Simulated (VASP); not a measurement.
# ZrIr (P4/mmm) in VASP: density of states with PBEsol

Aim: the density of states of ZrIr with PBEsol.

All numbers are computed with VASP 6.6.1; they aren't measurements. Logs are shortened: lines on timing, memory, paths and dates and some standing lists are left out, and cuts for length are marked.

### Step 1. Starting point

It takes space group P4/mmm (No. 123, tetragonal). Conventional cell: a = 3.136 Å, b = 3.136 Å, c = 3.663 Å, α = 90.00°, β = 90.00°, γ = 90.00°. Ir (site symmetry 4/mmm) has 8 Zr at 2.88 Å and 4 Ir at 3.14 Å as nearest neighbours. Zr (site symmetry 4/mmm) is surrounded by 8 Ir at 2.88 Å and 4 Zr at 3.14 Å.

The cell comes from a database or a generator and needn't be the stable form of this composition.

### Step 2. Density of states, PBEsol, spin-orbit coupling, no magnetisation

Input file run.py:

```python
from ase.calculators.vasp import Vasp
from ase.dft.dos import DOS
from ase.io import read

atoms = read('ZrIr.cif')
calc = Vasp(
    directory='calc',
    xc='pbesol',
    pp='PBE',
    setups='recommended',
    prec='Accurate',
    encut=520,
    ediff=1e-06,
    ismear=1,
    sigma=0.1,
    lreal=False,
    lasph=True,
    nelm=80,
    algo='Fast',
    isif=2,
    lwave=False,
    lcharg=False,
    lorbit=10,
    lsorbit=True,
    gga_compat=False,
    lmaxmix=4,
    kpts=[7, 7, 5],
    gamma=True,
)
atoms.calc = calc

print('energy (eV):', atoms.get_potential_energy())
print('free energy (eV):', atoms.get_potential_energy(force_consistent=True))
print('forces (eV/A):')
print(atoms.get_forces())
print('stress (eV/A^3, Voigt):', atoms.get_stress())
print('Fermi level (eV):', calc.get_fermi_level())
dos = DOS(calc, width=0.05, window=(-10, 10), npts=201)
print('E - E_F (eV), DOS (1/eV)')
for e, g in zip(dos.get_energies(), dos.get_dos()):
    print(f'{e:8.3f} {g:10.4f}')
```

Input file ZrIr.cif:

```cif
data_ZrIr
_cell_length_a 3.13610600
_cell_length_b 3.13610600
_cell_length_c 3.66306800
_cell_angle_alpha 90.00000000
_cell_angle_beta 90.00000000
_cell_angle_gamma 90.00000000
_space_group_name_H-M_alt 'P1'
_space_group_name_Hall 'P 1'
_space_group_IT_number 1
loop_
_space_group_symop_operation_xyz
'x,y,z'
loop_
_atom_site_label
_atom_site_type_symbol
_atom_site_symmetry_multiplicity
_atom_site_Wyckoff_symbol
_atom_site_fract_x
_atom_site_fract_y
_atom_site_fract_z
_atom_site_occupancy
Ir1 Ir 1 a 0.0000000000 0.0000000000 0.0000000000 1
Zr1 Zr 1 a 0.5000000000 0.5000000000 0.5000000000 1
```

Potentials or basis: VASP PAW PBE potentials, release 64 (Ir, Zr_sv).

The run is started by

```sh
python run.py
```

Log:

```text
energy (eV): -20.93077992
free energy (eV): -20.93128013
forces (eV/A):
[[0. 0. 0.]
 [0. 0. 0.]]
stress (eV/A^3, Voigt): [4.84468049e-02 4.84468722e-02 4.31884559e-02 1.15405504e-08
 2.12479695e-07 3.77654993e-07]
Fermi level (eV): 9.70673011
E - E_F (eV), DOS (1/eV)
 -10.000     0.0000
  -9.900     0.0000
  -9.800     0.0000
  -9.700     0.0000
  -9.600     0.0000
  -9.500     0.0000
[... 193 lines left out ...]
   9.900     0.0000
  10.000     0.0000
```

Wall time 3.4 min (1 thread of Intel Xeon 6975P-C (Granite Rapids), shared host); peak memory 0.35 GiB.

What came out:

- Free energy: -20.9313 eV
- Pressure: -7.5 GPa
- Valence electrons inside the program's atomic spheres: Ir 8.25; Zr 9.79

Caveat: the PAW data sets were made with another functional, which shifts forces and pressure a little.
